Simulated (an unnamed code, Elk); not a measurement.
# Density of states of CaF2

```cif
data_structure
_symmetry_space_group_name_H-M 'Fm-3m'
_symmetry_Int_Tables_number 225
_cell_length_a 5.4625
_cell_length_b 5.4625
_cell_length_c 5.4625
_cell_angle_alpha 90.000
_cell_angle_beta 90.000
_cell_angle_gamma 90.000
_cell_volume 163.00
loop_
_atom_site_label
_atom_site_type_symbol
_atom_site_symmetry_multiplicity
_atom_site_Wyckoff_symbol
_atom_site_fract_x
_atom_site_fract_y
_atom_site_fract_z
_atom_site_occupancy
Ca1 Ca 4 a 0.00000 0.00000 0.00000 1
F1 F 8 c 0.25000 0.75000 0.75000 1
```

The runs use the primitive cell with vectors (0.000, 2.731, 2.731), (2.731, 0.000, 2.731), (2.731, 2.731, 0.000) Å, to which the k mesh refers.

The cell is COD entry 5000222, as deposited and not checked against the literature; nothing was relaxed.

These are results of DFT, PBE, all-electron APW+lo, Dirac cores, scalar-relativistic bands in Elk 11.2.3 with local patches, not measurements.

Sampling and basis: a Γ-centred 8×8×8 k mesh, Fermi–Dirac smearing of 0.0272 eV, R·Kmax = 8 on the mean sphere radius, lmax = 10, no spin polarisation; local orbitals for empty d or f shells were added to the species files; the unnamed code's LAPW agrees with Elk's plain run of this crystal within 0.15 eV in the gap (where the two part, Elk's levels and gaps are left out).

(1) Which of the resolved shells contributes most in the top eV of the valence band?

(2) Tabulate the density of states.

## Answers

(1) F p, with 87 % of all states there; Ca d follows with 1 %.

(2) States per eV and cell, averaged over 0.4 eV, from -2.9 to 0.4 eV, with energies (bin centres) from the valence-band top; empty bins are left out. The partial columns, the largest 4 alone, are parts inside the muffin-tin spheres by angular momentum, or the part between the spheres (interstitial), summed over atoms of an element.
```
E (eV)  total   F p  interstitial  Ca d  Ca p
  -2.8   0.15  0.11          0.04  0.00  0.00
  -2.4   1.44  1.06          0.32  0.02  0.01
  -2.0   5.24  4.01          1.01  0.11  0.07
  -1.6   6.33  4.98          1.11  0.12  0.08
  -1.2   3.66  2.98          0.56  0.05  0.04
  -0.8   4.59  3.89          0.58  0.05  0.04
  -0.5   6.81  5.98          0.69  0.07  0.05
  -0.1   2.91  2.60          0.26  0.03  0.01
   0.3   0.01  0.01          0.00  0.00  0.00
```

Wall-clock times with 3 atoms in the input: unnamed code, 16 s on one thread of Arm Neoverse V2. Time covers all that its run computed. The hosts were shared, so the times are rough. The unnamed code was a development build.
